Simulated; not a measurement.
Crystal: SrFeO3.

```
CELL_PARAMETERS angstrom
3.82881 0.00000 0.00000
0.00000 3.82881 0.00000
0.00000 0.00000 3.82881
ATOMIC_POSITIONS crystal
Sr 0.00000 0.00000 0.00000
Fe 0.50000 0.50000 0.50000
O 0.50000 0.50000 0.00000
O 0.50000 0.00000 0.50000
O 0.00000 0.50000 0.50000
```

The cell is a database's computed one.

Base run:

* Program: an electronic-structure code
* Functional: r2SCAN
* Potentials or basis: built-in PAW
* Cutoff: 500 eV
* Density cutoff: 2000 eV
* k mesh: 7 × 7 × 7
* Occupations: fermi-dirac, width 0.05 eV
* Spin: collinear spin, ferromagnetic start
* Starting moments: [0.0, 3.0, 0.0, 0.0, 0.0] μB

Its results: band gap on the k mesh none (metal or under the smearing width); pressure -0.2 GPa; net moment 3.90 μB per cell; site moments Sr +0.00; Fe +3.18; O +0.14 μB.

Problem. The run is repeated on the same cell with these changes: functional from r2SCAN to LDA; cutoff from 500 eV to 420 eV; density cutoff from 2000 eV to 1680 eV. What comes out?

Solution. Band gap on the k mesh none (metal or under the smearing width); pressure -12.7 GPa; net moment 3.23 μB per cell; site moments Sr +0.01; Fe +2.45; O +0.15 μB.

Caveats: a cell with one magnetic atom can't hold antiferromagnetic order, which such compounds often take; semilocal functionals often make such compounds metallic where correlation or magnetic order opens a gap, which also shifts bond lengths; the PAW data sets come from PBE, with cores solved anew for the run's functional, which leaves a small shift of forces and pressure; the magnetic or orbital state may not be the lowest (some runs).

Not every run made on this cell is shown here.

Wall times with 5 atoms in the input: LDA band structure, 15 s; r2SCAN band structure, 28 s. They ran on one thread of Intel Xeon at 2.3 GHz. Launch command: `dft run input.yaml --threads 1 --pin off --max-ram 3584MiB --backend cpu --events-out ev --progress --plain --runs-dir out`. Each time covers all that its run computed. The hosts were shared, so the times are rough. The program was a development build.
